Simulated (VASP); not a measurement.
# AlN: RPA pressure from two volumes

AlN, Fm-3m (no. 225), 2 atoms in the cell. PBE, RPA total energies; PAW potentials Al_GW, N_GW (PBE set).

Long-wave limit: left out; k mesh of the exchange step: 6 × 6 × 6; Volumes (share of the given one): 0.97, 1.03.

## Input

INCAR.step1:
```
ISMEAR = 0
SIGMA = 0.05
EDIFF = 1E-8
PREC = Accurate
LASPH = T
LREAL = F
LCHARG = F
ENCUT = 500
GGA = PE
LWAVE = T
ALGO = Normal
KPAR = 4
```

INCAR.step2:
```
ISMEAR = 0
SIGMA = 0.05
EDIFF = 1E-8
PREC = Accurate
LASPH = T
LREAL = F
LCHARG = F
ENCUT = 500
GGA = PE
ALGO = Eigenval
NELM = 1
LWAVE = F
PRECFOCK = Fast
LHFCALC = T
AEXX = 1.0
ALDAC = 0.0
AGGAC = 0.0
HFRCUT = -1
KPAR = 4
```

INCAR.step3:
```
ISMEAR = 0
SIGMA = 0.05
EDIFF = 1E-8
PREC = Accurate
LASPH = T
LREAL = F
LCHARG = F
ENCUT = 500
GGA = PE
ALGO = ACFDT
NOMEGA = 12
LWAVE = F
PRECFOCK = Fast
```

KPOINTS.step1:
```
k-points
0
Gamma
  6 6 6
```

KPOINTS.step3:
```
Automatic mesh
0
Gamma
  5 5 5
  0 0 0
```

POSCAR.step1:
```
AlN
1.0
    0.0000000000      2.0139659080      2.0139659080
    2.0139659080      0.0000000000      2.0139659080
    2.0139659080      2.0139659080      0.0000000000
Al N
1 1
Direct
    0.5000000000      0.5000000000      0.5000000000
    0.0000000000      0.0000000000      0.0000000000
```

POSCAR.step4:
```
AlN
1.0
    0.0000000000      2.0546630527      2.0546630527
    2.0546630527      0.0000000000      2.0546630527
    2.0546630527      2.0546630527      0.0000000000
Al N
1 1
Direct
    0.5000000000      0.5000000000      0.5000000000
    0.0000000000      0.0000000000      0.0000000000
```

Commands (each step's output is kept before the next begins):
```
cat potpaw_PBE.64/Al_GW/POTCAR potpaw_PBE.64/N_GW/POTCAR > POTCAR
cp INCAR.step1 INCAR
cp KPOINTS.step1 KPOINTS
cp POSCAR.step1 POSCAR
mpirun -np 4 vasp_std > vasp.out
cp INCAR.step2 INCAR
mpirun -np 4 vasp_std > vasp.out
rm WAVECAR CHG
cp INCAR.step3 INCAR
cp KPOINTS.step3 KPOINTS
mpirun -np 4 vasp_std > vasp.out
rm WAVECAR CHG
cp INCAR.step1 INCAR
cp KPOINTS.step1 KPOINTS
cp POSCAR.step4 POSCAR
mpirun -np 4 vasp_std > vasp.out
cp INCAR.step2 INCAR
mpirun -np 4 vasp_std > vasp.out
rm WAVECAR CHG
cp INCAR.step3 INCAR
cp KPOINTS.step3 KPOINTS
mpirun -np 4 vasp_std > vasp.out
```

## Result

- RPA pressure (GPa): -0.5
- Volumes (Å³/atom): 8.169, 8.674
- Energy, smaller less larger volume (meV/atom): -1.5
- Pressure with exact exchange and no correlation (GPa): -13.6
- Pressure from correlation alone (GPa): 13.2
- Pressure in PBE (GPa): -0.2

The pressure is the energy difference between the two volumes (0.97 and 1.03 of the given one) over their difference.

Limits: this is another structure than the stable one of the compound.

VASP 6.6.1 took 237 s on 4 cores (Intel Xeon Platinum 8488C (Sapphire Rapids)), a shared host.
